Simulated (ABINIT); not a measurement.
A run of ABINIT 10.8.3 (patched build):

run.abi

```
pp_dirpath "./"
pseudos "Nb.upf, Ti.upf"

acell 3*1.0
rprim
     3.1010489420    -4.3804710449     0.0000000000
     3.1010489420     4.3804710449     0.0000000000
     0.0000000000     0.0000000000     8.7795654731
ntypat 2
znucl 41 22
natom 2
typat 1 2
xred
     0.0000000000     0.0000000000     0.0000000000
     0.5000000000     0.5000000000     0.5000000000
chkprim 0
chksymtnons 0
tolsym 1.0e-6

ecut 42.0

kptopt 1
ngkpt 6 6 4
nshiftk 1
shiftk 0.0 0.0 0.0

ixc -116133

nband 17
occopt 3
tsmear 0.00183747

nstep 100
tolvrs 1.0e-10

iomode 3
prtwf 0
prtden 0
prteig 0
prtebands 0

ionmov 2
ntime 60
tolmxf 5.0e-5
optcell 2
dilatmx 1.08
ecutsm 0.5
```

Potentials or basis: PseudoDojo NC SR PBEsol v0.4.1 standard.

The run is started by

```sh
$ abinit run.abi > log 2>&1
```

Hardware: 1 thread of Arm Neoverse V1, with other jobs on the host.

Q: How long does it take, and how much memory?

A: Wall time 18 min on 1 thread of Arm Neoverse V1, on a shared host, peak memory 0.12 GiB. Counts: scf iterations 151, mpi ranks 1, k points 39, bands 17, plane waves 3924, ion steps 13.
